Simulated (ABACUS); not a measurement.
TmP:

```
Tm P
1.0
     0.00000    2.78784    2.78784
     2.78784    0.00000    2.78784
     2.78784    2.78784    0.00000
Tm P
1 1
Direct
  0.00000 0.00000 0.00000
  0.50000 0.50000 0.50000
```

The cell comes from a database or a generator and needn't be the stable form of this composition.

| Item | Value |
| --- | --- |
| Program | ABACUS 3.10.1 |
| Task | single point |
| Functional | PBE |
| Potentials or basis | PseudoDojo NC SR 0.4.1 PBE standard, lanthanides 3+ (f in core) |
| Cutoff | 680 eV |
| Density cutoff | 2721 eV |
| Basis | plane waves |
| k mesh | 8 × 8 × 8 |
| Occupations | fermi-dirac, width 0.05 eV |
| Spin | collinear spin, ferromagnetic start |
| Starting moments | [1.0, 1.0] μB |

On this cell: largest force zero by symmetry; net moment 0.00 μB per cell; band gap on the k mesh none (metal or under the smearing width).

The same run follows on a disturbed copy (atoms moved at random, drawn with an rms of 0.05 Å):

```
Tm P
1.0
     0.00000    2.78784    2.78784
     2.78784    0.00000    2.78784
     2.78784    2.78784    0.00000
Tm P
1 1
Cartesian
  0.0517 -0.0210 -0.0062
  2.8314 2.8253 2.8062
```

Question: What does the disturbed cell give?

Answer: The energy (extrapolated to zero smearing) moves by +5.6 meV/atom; largest force 0.341 eV/Å; net moment 0.00 μB per cell; band gap on the k mesh none (metal or under the smearing width).

Forces in eV/Å, atoms in the order of the input:
```
Tm  -0.043  0.312  0.130
P    0.043 -0.312 -0.130
```

Caveats: the magnetic or orbital state may not be the lowest; all typed moments are zero, and the program then starts from 1 μB on every atom; spin-orbit coupling is left out, which moves the levels of the heavy elements; the 4f electrons are frozen in the core as for a trivalent ion, so they carry no moment and show no levels.

Timing: of two timed runs behind this (PBE single point; inputs of 2 atoms), the shorter took 8.5 s of wall time and the longer 55 s, on 4 MPI ranks of AMD EPYC 7R43 (Zen 3). Launch command: `OMP_NUM_THREADS=1 mpirun -np 4 abacus > log`. The hosts were shared with other jobs, which can slow a run.
